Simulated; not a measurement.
NiPt:

```
CELL_PARAMETERS angstrom
1.35360 0.78150 4.22965
-1.35360 0.78150 4.22965
0.00000 -1.56300 4.22965
ATOMIC_POSITIONS crystal
Pt 0.50000 0.50000 0.50000
Ni 0.00000 0.00000 0.00000
```

The cell comes from a database or a generator and needn't be the stable form of this composition.

Program: an electronic-structure code. Alike in all runs: task density of states; potentials or basis all-electron LAPW, scalar-relativistic; spin collinear, ferromagnetic start; cell as given; k mesh 11 × 11 × 11; cutoff (eV) 289; smearing fermi-dirac 0.05 eV; basis error allowed 0.001 eV/atom.

Task: Order these runs on this cell by their pressure, lowest first.
A. level PBEsol+U; U Ni d U = 4 eV, Pt d U = 4 eV
B. level PBEsol+U; U Ni d U = 6 eV, Pt d U = 6 eV
C. level PBEsol+U; U Ni d U = 2 eV, Pt d U = 2 eV
D. level PBEsol+U; U Ni d U = 8 eV, Pt d U = 8 eV
E. level PBEsol

Result: E (-7.2 GPa), C (-4.2 GPa), A (-0.2 GPa), B (3.9 GPa), D (8.9 GPa).

Caveats: the magnetic state may not be the lowest (some runs); U is the effective U less J, on atomic orbitals that reach past the spheres (some runs); the U is typed as a test and isn't derived for this compound (some runs).

Time and hardware: 5 timed runs behind this (inputs of 2 atoms) took 78 s to 4 min of wall time each (median 2.6 min), on 2 threads of Arm Neoverse V1. Launch command: `dft run input.yaml --threads 2 --pin off --max-ram 6144MiB --backend cpu --events-out ev --progress --plain --runs-dir out`. The hosts were shared, and the program was a development build.
